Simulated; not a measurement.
**LiPb: energy and pressure over a range of volumes**

The task here is to estimate one member of a computed series from the others.

Computed with an electronic-structure code (DFT PBE, scalar-relativistic, unless a step's input says otherwise).

### The system as given

Symmetry: R-3m, No. 166, trigonal system. Conventional cell: a = 4.987 Å, b = 4.987 Å, c = 6.188 Å, α = 90.00°, β = 90.00°, γ = 120.00°. Li (site symmetry -3m) has 8 Pb at 3.06 to 3.09 Å as nearest neighbours. Around Pb (site symmetry -3m) lie 8 Li at 3.06 to 3.09 Å.

Structure file:

```cif
data_structure
_symmetry_space_group_name_H-M 'P 1'
_symmetry_Int_Tables_number 1
_cell_length_a 3.5418
_cell_length_b 3.5418
_cell_length_c 3.5418
_cell_angle_alpha 89.500
_cell_angle_beta 89.500
_cell_angle_gamma 89.500
_cell_volume 44.43
loop_
_atom_site_label
_atom_site_type_symbol
_atom_site_fract_x
_atom_site_fract_y
_atom_site_fract_z
_atom_site_occupancy
Li1 Li 0.50000 0.50000 0.50000 1
Pb1 Pb 0.00000 0.00000 0.00000 1
```

The cell is a deposited one (Crystallography Open Database entry 1523130); the temperature and pressure of the measurement aren't taken into account, and nothing was relaxed.

Atoms are numbered in the order of the input: Li1, Pb2.

Set-up of the first run:

input.yaml

```yaml
crystal:
  lattice:
    - [2.4430312482, 1.4104847488, 2.0209210712]
    - [-2.4430312482, 1.4104847488, 2.0209210712]
    - [0.0, -2.8209694976, 2.0209210712]
  atoms:
    - { symbol: Li, position: [0.5, 0.5, 0.5] }
    - { symbol: Pb, position: [0.0, 0.0, 0.0] }
kpoints:
  mp_grid: { grid: [10, 10, 10] }
scf:
  occupations: { method: fermi_dirac, width: 0.03 }
hamiltonian:
  xc: pbe
  pseudopotentials: { kind: all_electron, lapw: { basis_error: 0.001 } }
output:
  forces: true
  stress: true
  eigenvalues: true
```

Started as:

```sh
dft run input.yaml --threads 1 --pin off --max-ram 2048MiB --backend cpu --events-out ev --progress --plain --runs-dir out
```

Steps of the session up to this table: Volume × 0.9405, LAPW; Volume × 0.9405, PAW; Volume × 0.9405, crystal datasets; Volume × 0.97, LAPW; Volume × 0.97, PAW; Volume × 1.03, LAPW; Volume × 1.03, PAW; Volume × 1.06, LAPW; Volume × 1.06, PAW; Volume × 1.06, crystal datasets.

One of the session's tables, all rows but one given; the rest of the session is left out.

It belongs to the step «The equation of state». 

| method | volume (Å³/atom) | pressure (GPa) |
| --- | --- | --- |
| LAPW | 20.891 | 3.27 |
| LAPW | 21.547 | 1.91 |
| LAPW | 22.213 | 0.74 |
| LAPW | 22.879 | -0.24 |
| LAPW | 23.546 | ? |
| PAW | 20.891 | 3.27 |
| PAW | 21.547 | 1.91 |
| PAW | 22.213 | 0.74 |
| PAW | 22.879 | -0.24 |
| PAW | 23.546 | -1.06 |
| crystal datasets | 20.891 | 3.27 |
| crystal datasets | 22.213 | 0.74 |
| crystal datasets | 23.546 | -1.06 |

Q: Estimate the row for LAPW, 23.546 from the others.

The run gave: pressure (GPa): -1.05. In the column «pressure (GPa)» it lies between crystal datasets, 23.546 (-1.06) and LAPW, 22.879 (-0.24).

Caveats from the session: Shape and positions are held, so a fully relaxed modulus can be lower. Warnings in the runs' records: gradients without spin orbit, crystal datasets made.

Cost: 13 timed runs behind this (inputs of 2 atoms) took 5.3 to 21 s of wall time each (median 14 s), on one thread (processor not recorded). The program was a development build.
